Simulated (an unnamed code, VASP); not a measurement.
This is a calculation of LiHF2 for the unnamed code.

The input input.yaml:

```yaml
crystal:
  lattice:
    - [1.4669835874, 0.8469633691, 4.3666887241]
    - [-1.4669835874, 0.8469633691, 4.3666887241]
    - [0.0, -1.6939267382, 4.3666887241]
  atoms:
    - { symbol: F, position: [0.555937, 0.611835, 0.594086] }
    - { symbol: F, position: [0.412579, 0.416011, 0.40779] }
    - { symbol: Li, position: [-0.004081, -0.002648, 0.002061] }
    - { symbol: H, position: [0.507367, 0.485505, 0.50743] }
hamiltonian:
  xc: pbe
  pseudopotentials: { kind: paw }
kpoints:
  mp_grid: { grid: [11, 11, 11] }
scf:
  occupations: { method: fermi_dirac, width: 0.05 }
output:
  forces: true
  stress: true
  eigenvalues: true
```

Potentials or basis: unnamed-code PAW.

The run is started by

```bash
$ dft run input.yaml --threads 2 --pin off --max-ram 5120MiB --backend cpu --events-out ev --progress --plain --runs-dir out
```

Q: Set up the same calculation for VASP 6.6.1. Potentials there: VASP PAW PBE potentials, release 64 (F, Li_sv, H).

A: As run (the cutoff follows the program's own potentials):

Contents of INCAR:

```
PREC = Accurate ; ENCUT = 520
EDIFF = 1E-7 ; ISMEAR = -1
SIGMA = 0.05 ; LREAL = False
LASPH = True ; NELM = 80
ALGO = Normal ; ISIF = 2
LWAVE = False ; LCHARG = True
GGA = PE ; LELF = True
LVHAR = True ; NBANDS = 17
```

The input KPOINTS:

```
regular mesh
0
Gamma
  11 11 11
```

The input POSCAR:

```
LiHF2
1.0
    1.4669835874      0.8469633691      4.3666887241
   -1.4669835874      0.8469633691      4.3666887241
    0.0000000000     -1.6939267382      4.3666887241
F Li H
2 1 1
Direct
    0.5559370000      0.6118350000      0.5940860000
    0.4125790000      0.4160110000      0.4077900000
   -0.0040810000     -0.0026480000      0.0020610000
    0.5073670000      0.4855050000      0.5074300000
```

Potentials or basis: VASP PAW PBE potentials, release 64 (F, Li_sv, H).

Run with:

```bash
$ cat potpaw_PBE.64/F/POTCAR potpaw_PBE.64/Li_sv/POTCAR potpaw_PBE.64/H/POTCAR > POTCAR
$ mpirun -np 1 vasp_std > vasp.out
```

Both were run:

|  | VASP | unnamed code | unnamed code less VASP |
| --- | --- | --- | --- |
| gap on the k mesh at the Fermi level (eV) | 8.30 | 8.33 | +0.025 |
| least direct gap on the mesh (eV) | 8.48 | 8.50 | +0.023 |
| rms of the force components (eV/Å) | 0.208 | 0.227 | +0.0187 |

Atom by atom the forces differ by 0.026 eV/Å (rms over components).

Caveats: an odd mesh through Γ misses points on the zone boundary, where band edges often lie (VASP); odd divisions of the mesh miss points on the zone boundary, where band edges often lie, so the gap on the mesh can be too wide (unnamed code).

How long it took:

- unnamed code: 9.7 s of wall time on 2 threads of an Arm Neoverse V2, started by `dft run input.yaml --threads 2 --pin off --max-ram 5120MiB --backend cpu --events-out ev --progress --plain --runs-dir out`.

Each time is that of a single run on a shared host, so it is rough. A run may also have computed things that aren't shown. The unnamed code was a development build.
